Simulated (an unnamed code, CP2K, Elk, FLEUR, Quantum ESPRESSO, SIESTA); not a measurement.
**MgBr2: programs and potentials compared**

```xyz
3
Lattice="3.8100 0.0000 0.0000 -1.9050 3.2996 0.0000 0.0000 0.0000 6.2600" Properties=species:S:1:pos:R:3 pbc="T T T"
Br    1.9050    1.0999    4.6950
Br    0.0000    2.1997    1.5650
Mg    0.0000    0.0000    0.0000
```

Alike in all runs: task band structure; functional LDA; k mesh 8 × 8 × 5; occupations fermi-dirac, width 0.05 eV; no spin polarisation; no spin-orbit coupling. LDA stands for any of its common fits. Pressure is positive in compression and, in plane waves, holds the error of the finite cutoff. Gaps are the smaller of the mesh's and the band path's.

| program and potentials | plane-wave cutoff (eV) | notes | band gap (eV) | pressure (GPa) | largest force (eV/Å) |
| --- | --- | --- | --- | --- | --- |
| Elk, all-electron APW+lo | - | - | 3.94 | - | 0.490 |
| CP2K, GTH_POTENTIALS Br GTH-PADE-q7, Mg GTH-PADE-q10; TZVP-MOLOPT-PBE-GTH basis | - | atomic basis | 3.83 | -1.62 | 0.265 |
| Quantum ESPRESSO, GBRV 1.5 LDA | 612 | - | 3.93 | -2.68 | 0.489 |
| SIESTA, files PseudoDojo sr-lda-0.4.1-standard, DZP (energy shift 0.003 Ry; two zetas on semicore shells) | - | atomic basis | 4.15 | -1.37 | 0.184 |
| FLEUR, all-electron, FLAPW | - | - | 3.94 | - | - |
| unnamed code, all-electron LAPW, scalar-relativistic | - | - | 3.94 | -2.62 | 0.492 |

Force on atom 1 (Br), eV/Å:

| program and potentials | x | y | z |
| --- | --- | --- | --- |
| Elk, all-electron APW+lo | 0.000 | 0.000 | 0.490 |
| CP2K, GTH_POTENTIALS Br GTH-PADE-q7, Mg GTH-PADE-q10; TZVP-MOLOPT-PBE-GTH basis | 0.000 | 0.000 | 0.265 |
| Quantum ESPRESSO, GBRV 1.5 LDA | 0.000 | 0.000 | 0.489 |
| SIESTA, files PseudoDojo sr-lda-0.4.1-standard, DZP (energy shift 0.003 Ry; two zetas on semicore shells) | 0.000 | 0.000 | 0.184 |
| unnamed code, all-electron LAPW, scalar-relativistic | 0.000 | 0.000 | 0.492 |

The band gap spans 3.83 (CP2K, GTH_POTENTIALS Br GTH-PADE-q7, Mg GTH-PADE-q10; TZVP-MOLOPT-PBE-GTH basis) to 4.15 eV (SIESTA, files PseudoDojo sr-lda-0.4.1-standard, DZP (energy shift 0.003 Ry; two zetas on semicore shells)), with all-electron results at 3.94. The pressure spans -2.68 (Quantum ESPRESSO, GBRV 1.5 LDA) to -1.37 GPa (SIESTA, files PseudoDojo sr-lda-0.4.1-standard, DZP (energy shift 0.003 Ry; two zetas on semicore shells)), with all-electron results at -2.62. Spin-orbit coupling, left out here, moves the band edges of heavy atoms. Rows in atomic bases carry the error of their basis and grid, which can be large.

The functional is the same throughout but for its coding, so the spread measures potentials, basis and numerics; runs on potential files found faulty are left out.

Wall time with 3 atoms in the input: LDA band structure in the unnamed code, 5.8 s on 2 threads. Time covers all that its run computed. The hosts were shared with other jobs. The unnamed code was a development build. The version of Quantum ESPRESSO was 7.5.
